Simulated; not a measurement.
The cell is a 6-atom cell of YOF (R-3m) from a materials database; cell and atoms were relaxed with r2SCAN. It is trigonal, R-3m (No. 166); conventional cell a = 3.797 Å, c = 18.903 Å, 13.11 Å³ an atom. Y has 4 O at 2.26–2.27 Å and 4 F at 2.42–2.43 Å; O has 4 Y at 2.26–2.27 Å; F has 4 Y at 2.42–2.43 Å.

```
Y O F
1.0
     1.89830    1.09598    6.30093
    -1.89830    1.09598    6.30093
     0.00000   -2.19197    6.30093
Y O F
2 2 2
Direct
  0.74153 0.74153 0.74153
  0.25847 0.25847 0.25847
  0.62126 0.62126 0.62126
  0.37874 0.37874 0.37874
  0.13045 0.13045 0.13045
  0.86955 0.86955 0.86955
```

3 runs of the program on this cell differ in the functional (and in the settings that go with it). Levels are in eV from each run's valence top; v1 is the last filled band, c1 the first empty one.

Run A, mean stress -0.4 GPa (compression positive):

| point | v5 | v3 | v1 | c1 | c2 | c3 |
| --- | --- | --- | --- | --- | --- | --- |
| Γ | -1.66 | -1.06 | -0.17 | 7.19 | 8.02 | 8.02 |
| T | -1.58 | -1.20 | -0.52 | 7.87 | 8.02 | 8.02 |
| H₂ | -1.52 | -0.73 | -0.01 | 6.66 | 8.42 | 8.70 |
| L | -1.75 | -0.77 | -0.35 | 7.38 | 8.07 | 8.55 |
| S₀ | -1.53 | -0.71 | 0.00 | 6.64 | 8.54 | 8.55 |
| F | -1.74 | -0.59 | -0.33 | 7.17 | 8.41 | 8.62 |

Run B, mean stress 0.0 GPa (compression positive):

| point | v5 | v3 | v1 | c1 | c2 | c3 |
| --- | --- | --- | --- | --- | --- | --- |
| Γ | -1.54 | -0.99 | -0.14 | 6.17 | 6.82 | 6.82 |
| T | -1.45 | -1.14 | -0.49 | 6.80 | 6.81 | 6.81 |
| H₂ | -1.40 | -0.69 | -0.01 | 5.51 | 7.17 | 7.43 |
| L | -1.66 | -0.72 | -0.33 | 6.21 | 6.83 | 7.29 |
| S₀ | -1.41 | -0.67 | 0.00 | 5.49 | 7.27 | 7.31 |
| F | -1.64 | -0.54 | -0.32 | 6.00 | 7.16 | 7.36 |

Run C, mean stress -0.5 GPa (compression positive):

| point | v5 | v3 | v1 | c1 | c2 | c3 |
| --- | --- | --- | --- | --- | --- | --- |
| Γ | -1.66 | -1.06 | -0.17 | 7.92 | 8.80 | 8.80 |
| T | -1.58 | -1.21 | -0.52 | 8.60 | 8.80 | 8.80 |
| H₂ | -1.53 | -0.73 | -0.01 | 7.42 | 9.19 | 9.48 |
| L | -1.76 | -0.78 | -0.35 | 8.15 | 8.84 | 9.33 |
| S₀ | -1.53 | -0.71 | 0.00 | 7.40 | 9.31 | 9.33 |
| F | -1.75 | -0.59 | -0.33 | 7.94 | 9.20 | 9.40 |

**Question.** Match the runs to r2SCAN, HSE06, PBE0.

**Answer.** A is HSE06, B is r2SCAN, C is PBE0. In order of the gap: r2SCAN 5.49, HSE06 6.64, PBE0 7.40 eV. The stress vanishes for r2SCAN, which relaxed the cell.

No spin polarisation and no zero-point or thermal motion.

The program warns that its thresholds are loose for a hybrid's stress.

The meshes of the hybrids are coarse, so their gaps aren't converged to the digits shown.

Wall times with 6 atoms in the input: PBE band structure, 4.1 s; r2SCAN single point, 6.7 s; PBE relaxation, 17 s; r2SCAN relaxation, 33 s; PBE0 single point, 55 s; HSE06 single point, 61 s. They ran on 4 threads of Arm Neoverse V2. Launch command: `dft run input.yaml --threads 4 --pin off --max-ram 6451MiB --backend cpu --events-out ev --progress --plain --runs-dir out`. This isn't a like-for-like benchmark. The hosts were shared, so the times are rough. The program was a development build.
